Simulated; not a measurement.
VBr₂O (P-1); U = 6 eV on V d.

```
V Br O
1.0
     3.60393    0.00000    0.00000
     0.00097    3.66722    0.00000
     1.73736    1.80534    6.57121
V Br O
1 2 1
Direct
  0.00000 0.00000 0.00000
  0.86998 0.36732 0.26933
  0.13002 0.63268 0.73067
  0.50000 0.00000 0.00000
```

The source of the geometry is a structure from the Materials Project; atoms and cell stay fixed.

Functional, mesh and filling: PBE, 7×7×4 k mesh, Fermi–Dirac smearing of 0.02 eV. PAW means the program on its default frozen-core files. Site moments are integrated in spheres about the atoms. Start moments (μB): V1 2. DFT+U (Dudarev's form): U = 6.0 eV on V d.

Iteration by iteration:

```
iteration  Harris–Foulkes energy less the last (meV)  density residual (eV)  M (μB)  ∫|m| (μB)
        1                                      3.755                1.3e+01  1.4242     3.5121
        2                                    516.425                1.4e+00  1.0023     3.2122
        3                                    392.409                4.9e-01  1.0000     3.1065
        4                                    295.892                8.7e-02  1.0000     2.9605
        5                                    188.246                2.7e-02  1.0000     2.8689
        6                                    122.442                3.5e-03  1.0000     2.8581
        7                                     86.445                3.8e-03  1.0000     2.7681
        8                                     62.579                3.3e-03  1.0000     2.7520
        9                                     49.568                4.1e-04  1.0001     2.6899
       10                                     39.609                3.4e-03  1.0001     2.6339
       11                                     26.013                1.5e-03  1.0002     2.5506
       12                                     13.125                6.2e-03  1.0002     2.3744
       13                                      6.761                2.1e-03  1.0000     2.2406
       14                                      1.810                1.6e-03  1.0000     2.0704
       15                                      0.424                2.3e-03  1.0000     2.0088
       16                                      0.166                3.6e-04  1.0000     1.9959
       17                                      0.010                5.8e-07  1.0000     1.9797
       18                                      0.003                1.2e-06  1.0000     1.9810
       19                                      0.002                3.8e-07  1.0000     1.9817
       20                                      0.002                1.4e-06  1.0000     1.9823
       21                                      0.001                3.8e-08  1.0000     1.9832
       22                                      0.000                4.7e-08  1.0000     1.9850
```

Site moments (μB): V1 1.02, Br2 -0.09, Br3 -0.09, O4 -0.21. Cell moment 1.00 μB.

The magnetic state is the one that this cell and start allow. It needn't be the compound's measured order, which may need a larger cell or be absent.

Timing: the run behind this (4 atoms in its input) took 31 s (wall time) on 2 threads of Arm Neoverse V1, with a peak memory of 0.69 GiB. Command: `dft run input.yaml --threads 2 --pin off --max-ram 6144MiB --backend cpu --events-out ev --progress --plain --runs-dir out`. The host was shared, so the time is rough. The program was a development build.
